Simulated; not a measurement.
Ca on a Cd site in YbCdCu4, calculated

All numbers are calculated (PBE, no spin polarisation, no spin-orbit coupling; PAW set soft_2, 420 eV, k-mesh 3×3×3), not measured.

The relaxed host crystal (no gap at this level of theory):

```
CELL_PARAMETERS angstrom
0.00000 3.61594 3.61594
3.61594 0.00000 3.61594
3.61594 3.61594 0.00000
ATOMIC_POSITIONS crystal
Yb 0.25000 0.25000 0.25000
Cd 0.00000 0.00000 0.00000
Cu 0.62559 0.12323 0.62559
Cu 0.62559 0.62559 0.12323
Cu 0.62559 0.62559 0.62559
Cu 0.12323 0.62559 0.62559
```

Supercell of 24 atoms, rows of the matrix [[1,-1,1],[1,1,-1],[-1,1,1]] times the cell vectors; Ca on a Cd site at (0.000, 0.000, 0.000) in fractions of the cell above. Atoms are relaxed at the host's cell, from a start shaken by 0.05 Å near the defect. The cell loses 1 of its 4 Cd, so this is a heavily doped crystal.

Distances from the Ca atom (Å), by shell of the perfect crystal:

| shell | perfect crystal | relaxed, charge 0 |
| --- | --- | --- |
| 12 Cu | 3.00 | 3.01 |
| 4 Yb | 3.13 | 3.21 |

| charge | gap of the cell on the mesh (eV) |
| --- | --- |
| 0 | 0.00 |

Formation energy of the neutral defect: 0.32 eV, taking atoms from and to the elements' standard states (no corrections for gases), so it belongs to those chemical potentials alone.

Caveats: 4f shell without a U, which puts 4f levels too near the Fermi level; small supercell, so energies and levels can be off by tenths of an eV; one random start near the defect, so other minima are possible.

Wall time of the runs, where recorded: PBE single point (24 atoms), 6 s; PBE cell relaxation (6 atoms), 8 s; PBE relaxation (24 atoms), 72 s. They ran on 8 threads of Intel Xeon 6975P-C (Granite Rapids). Launch command: `dft run input.yaml --threads 8 --pin off --max-ram 14336MiB --backend cpu --events-out ev --progress --plain --runs-dir out`. This isn't a like-for-like benchmark. The machines were shared, so the times are rough. The program was a development build.
